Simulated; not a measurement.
The cell is COD entry 1537612, as deposited and not checked against the literature; nothing was relaxed. It differs from other determinations.

Below is the log of a run of the program.

```
Y: projections on atomic orbitals take those of the free atom 1s2 2s2 2p6 3s2 3p6 3d10 4s2 4p6 4d1 5s2, of charge +0.00 (hamiltonian.pseudopotentials.projection_atoms)
Sb: projections on atomic orbitals take those of the free atom 1s2 2s2 2p6 3s2 3p6 3d10 4s2 4p6 4d10 5s2 5p3, of charge +0.00 (hamiltonian.pseudopotentials.projection_atoms)
LAPW: plane waves up to 6.925 Å⁻¹, error target 1.0e-3 eV per atom; small_component_spin mean_spin; Y in spheres of 1.510 Å, 27 of its electrons in bands, Dirac shells []; Sb in spheres of 1.585 Å, 23 of its electrons in bands, Dirac shells []
Engine: dft
Pseudopotentials: kind: all_electron
Pseudopotential: Y, LAPW, valence charge 27, Koelling and Harmon's equation, gaussian nucleus
Pseudopotential: Sb, LAPW, valence charge 23, Koelling and Harmon's equation, gaussian nucleus
Functional definition: PBE
  parameter kappa = 0.804
  parameter beta = 0.06672455060314922
  exchange = pbe_x(kappa = kappa, mu = beta*pi^2/3)
  correlation = pbe_c(beta = beta)
Crystal: 2 atoms, lattice volume = 59.294 Å³
Basis set: ecut = 182.7015077399591 eV, 331 PW (Γ), exchange–correlation at level 2
Bands: 30, of which v1, the nominal top of the filled ones, is band 25 counted from 1 (24 counted from 0)
Symmetry: 48 space group operations
Space group: Fm-3m (ITA 225), of the structure as read, at distance tolerance 3.9e-5 Å
k-points: 56 of 1331
Non-local potential: Y, projectors of the file, none
Non-local potential: Sb, projectors of the file, none
Initial density: superposition of atomic densities (chi_scale 0.1, normalization cell, long waves kept (reshape's long-wave potential 0.00 eV rms))
Initial wavefunctions: plane waves of lowest kinetic energy (no species holds an atomic orbital)
Functional: x = pbe(κ = 0.804, μ = 0.2195149727645171), c = pbe(β = 0.06672455060314922)
iter 1 solved again at ethr=1.09e-3 eV; its pass at ethr=1.00e-1 eV (dr2=5.47e-1 eV) is discarded
SCF iter   1: F=—  HF=-268489.986616 eV  |F-HF|=—  |Δ(HF+E_count)|=         —  Δρ=2.05e-2  dr2=5.47e-1  ethr=1.09e-3  ⟨swp⟩=2.2  Hψ=10011  notcnv=0
preconditioner: auto → Kerker (q_TF=auto, 2.652 Å⁻¹)  [metal: Δε(μ)=0.035 eV  Ē_g=7.126 eV  σ=0.030 eV  W_gap=0.27  n_scr=14 (ndim 8)  ℏωp=13.6 eV  f_vac=0.000  D(μ)=0.36/eV (n_scr^D=0)]
SCF iter   2: F=—  HF=-268489.895007 eV  |F-HF|=—  |Δ(HF+E_count)|=   9.16e-2  Δρ=1.40e-2  dr2=2.67e-1  ethr=1.09e-3  ⟨swp⟩=2.0  Hψ=5376  notcnv=0
SCF iter   3: F=—  HF=-268489.868715 eV  |F-HF|=—  |Δ(HF+E_count)|=   2.63e-2  Δρ=6.14e-3  dr2=5.69e-2  ethr=5.34e-4  ⟨swp⟩=2.0  Hψ=5206  notcnv=0
SCF iter   4: F=—  HF=-268489.874702 eV  |F-HF|=—  |Δ(HF+E_count)|=         —  Δρ=1.98e-3  dr2=6.18e-3  ethr=1.14e-4  ⟨swp⟩=2.0  Hψ=5372  notcnv=0
the basis was enlarged: its passes take 238.5 KiB over the memory plan, 1 of 1 planned eigensolver slots
iter 5 solved again at ethr=5.08e-7 eV; its pass at ethr=1.24e-5 eV (dr2=2.54e-4 eV) is discarded
SCF iter   5: F=—  HF=-268489.870618 eV  |F-HF|=—  |Δ(HF+E_count)|=   4.08e-3  Δρ=7.48e-4  dr2=2.54e-4  ethr=5.08e-7  ⟨swp⟩=2.0  Hψ=8518  notcnv=0
SCF iter   6: F=—  HF=-268489.870649 eV  |F-HF|=—  |Δ(HF+E_count)|=   3.09e-5  Δρ=3.56e-4  dr2=1.26e-4  ethr=5.08e-7  ⟨swp⟩=2.0  Hψ=5099  notcnv=0
SCF iter   7: F=—  HF=-268489.870625 eV  |F-HF|=—  |Δ(HF+E_count)|=   2.37e-5  Δρ=1.56e-4  dr2=1.89e-5  ethr=2.53e-7  ⟨swp⟩=2.0  Hψ=5099  notcnv=0
SCF iter   8: F=—  HF=-268489.870630 eV  |F-HF|=—  |Δ(HF+E_count)|=   4.26e-6  Δρ=2.64e-5  dr2=3.93e-7  ethr=3.77e-8  ⟨swp⟩=2.9  Hψ=5186  notcnv=0
SCF iter   9: F=-268489.870630 eV  HF=-268489.870630 eV  |F-HF|=1.68e-8  |Δ(HF+E_count)|=   2.88e-7  Δρ=7.08e-6  dr2=2.88e-8  ethr=7.85e-10  ⟨swp⟩=3.0  Hψ=5260  notcnv=0
SCF 1 converged in 9 iterations: F = -268489.870630 eV  dr2 = 2.88e-8
NSCF: frozen V_eff on 99 k-points
SCF converged after 9 iterations
Free energy (F): -268489.870630 eV
Harris-Foulkes:  -268489.870630 eV  (|F-HF|=1.68e-8)
Internal energy: -268489.869173 eV  (E = F + TS)
E sigma→0 (E₀):  -268489.869901 eV
Entropy (-TS):   -0.001457 eV (-0.728 meV/atom)
Fermi energy:    12.262646 eV
--- Per-component energies (eV) ---
  E_band       = -3934.892503
  E_kinetic    = 280873.305624
  E_xc         = -7630.142760
  E_electrostatic = -541733.032037  (all electrons and nuclei)
  E_smearing   = -0.001457  (= −TS)
  E_closure    = 0.000000  (closes the sum)
  E_atoms      = -268478.796381  (free atoms, spherical and without spin; not in F)
  Σ components = -268489.870630   (vs F -268489.870630, Δ=0.00e0)
  Basis errors (estimates in eV, not in F): energy 3.1e-4 per atom: plane waves 2.7e-4 (1.5e-4 summed), levels above the bands 4.8e-59, relativity 2.8e-8, radial functions 3.6e-5, core shells 2.3e-7; eigenvalues (radial functions only) 1.5e-6; not estimated: angular momenta, meshes, grids; target (lapw.basis_error) 1.0e-3; muffin-tin radii Y 1.510 Å, Sb 1.585 Å
--- Forces (eV/Å), atoms counted from 1 ---
  atom   1  Y      0.00000000    -0.00000000     0.00000000
  atom   2  Sb    -0.00000000    -0.00000000    -0.00000000
  max |Σ_I F_I| component: 4.08e-30 eV/Å
--- Stress (GPa, compression-positive) ---
        0.410785      -0.000000      -0.000000
       -0.000000       0.410785      -0.000000
       -0.000000      -0.000000       0.410785
  P = ⅓ Tr σ = 0.4108 GPa (4.108 kbar)
--- Band table (eV; the first three rows and the last of 56) ---
  k-point 0: bands = ["-269.2045", "-269.2045", "-269.2045", "-133.8168", "-133.8168", "-133.8168", "-133.8060", "-133.8060", "-130.9981", "-83.9666", "-83.9666", "-83.9666", "-30.7032", "-15.8152", "-15.8152", "-15.7828", "-15.7828", "-15.7828", "-10.6665", "-10.6665", "-10.6665", "2.3333", "12.9044", "12.9044", "12.9044", "13.2823", "13.2823", "13.2823", "13.8684", "13.8684"]
  k-point 1: bands = ["-269.2045", "-269.2045", "-269.2045", "-133.8168", "-133.8168", "-133.8168", "-133.8060", "-133.8060", "-130.9981", "-83.9666", "-83.9666", "-83.9666", "-30.7028", "-15.8158", "-15.8158", "-15.7828", "-15.7826", "-15.7826", "-10.6745", "-10.6658", "-10.6658", "2.4193", "11.9960", "12.3095", "12.3095", "13.4457", "13.4457", "13.6654", "14.5264", "14.5264"]
  k-point 2: bands = ["-269.2045", "-269.2045", "-269.2045", "-133.8168", "-133.8168", "-133.8168", "-133.8060", "-133.8060", "-130.9981", "-83.9666", "-83.9666", "-83.9666", "-30.7018", "-15.8173", "-15.8173", "-15.7827", "-15.7820", "-15.7820", "-10.6957", "-10.6640", "-10.6640", "2.6655", "10.7554", "11.5886", "11.5886", "13.7231", "13.7231", "13.8632", "15.6273", "15.6273"]
  k-point 55: bands = ["-269.2045", "-269.2045", "-269.2045", "-133.8168", "-133.8168", "-133.8168", "-133.8060", "-133.8060", "-130.9981", "-83.9666", "-83.9666", "-83.9666", "-30.6971", "-15.8186", "-15.8133", "-15.7816", "-15.7806", "-15.7774", "-10.7252", "-10.7213", "-10.6883", "3.6940", "9.5835", "9.6964", "10.2198", "14.1708", "14.7453", "15.1413", "15.7438", "16.1878"]
--- Löwdin populations: 2 sites ---
  site symbol       q [e]
     0      Y     38.5098
     1     Sb     51.4457
  spilling = 0.000494 (of n_electrons = 90.000000)
```

The cell and starting positions:

```
CELL_PARAMETERS angstrom
0.00000 3.09500 3.09500
3.09500 0.00000 3.09500
3.09500 3.09500 0.00000
ATOMIC_POSITIONS crystal
Y 0.50000 0.50000 0.50000
Sb 0.00000 0.00000 0.00000
```

Parts of the input that the log doesn't repeat:

```yaml
  band_path:
    path:
      - [0.0, 0.0, 0.0]
      - [0.5, 0.0, 0.5]
      - [0.625, 0.25, 0.625]
      - [0.375, 0.375, 0.75]
      - [0.0, 0.0, 0.0]
      - [0.5, 0.5, 0.5]
      - [0.5, 0.25, 0.75]
      - [0.5, 0.0, 0.5]
    npoints: 14
output:
  forces: true
  stress: true
  eigenvalues: true
  fatbands: true
  populations: true
  dos: { projected: true, de: 0.2, e_range: [-14, 8] }
```

**Question.** Write the input that produced this log.

**Answer.** 
```yaml
crystal:
  lattice:
    - [0.0, 3.095, 3.095]
    - [3.095, 0.0, 3.095]
    - [3.095, 3.095, 0.0]
  atoms:
    - { symbol: "Y", position: [0.5, 0.5, 0.5] }
    - { symbol: Sb, position: [0.0, 0.0, 0.0] }
kpoints:
  mp_grid: { grid: [11, 11, 11] }
  band_path:
    path:
      - [0.0, 0.0, 0.0]
      - [0.5, 0.0, 0.5]
      - [0.625, 0.25, 0.625]
      - [0.375, 0.375, 0.75]
      - [0.0, 0.0, 0.0]
      - [0.5, 0.5, 0.5]
      - [0.5, 0.25, 0.75]
      - [0.5, 0.0, 0.5]
    npoints: 14
scf:
  occupations: { method: fermi_dirac, width: 0.03 }
hamiltonian:
  xc: pbe
  pseudopotentials: { kind: all_electron, lapw: { basis_error: 0.001 } }
output:
  forces: true
  stress: true
  eigenvalues: true
  fatbands: true
  populations: true
  dos: { projected: true, de: 0.2, e_range: [-14, 8] }
```
This is the input that was run; digits and keys that the log doesn't show could differ in an equivalent one.

Timing: the run behind this (2 atoms in its input) took 24 s on one thread of Arm Neoverse V2, with a peak memory of 0.38 GiB. The command was `dft run input.yaml --threads 1 --pin off --max-ram 2048MiB --backend cpu --events-out ev --progress --plain --runs-dir out`. The host was shared, and the program was a development build.
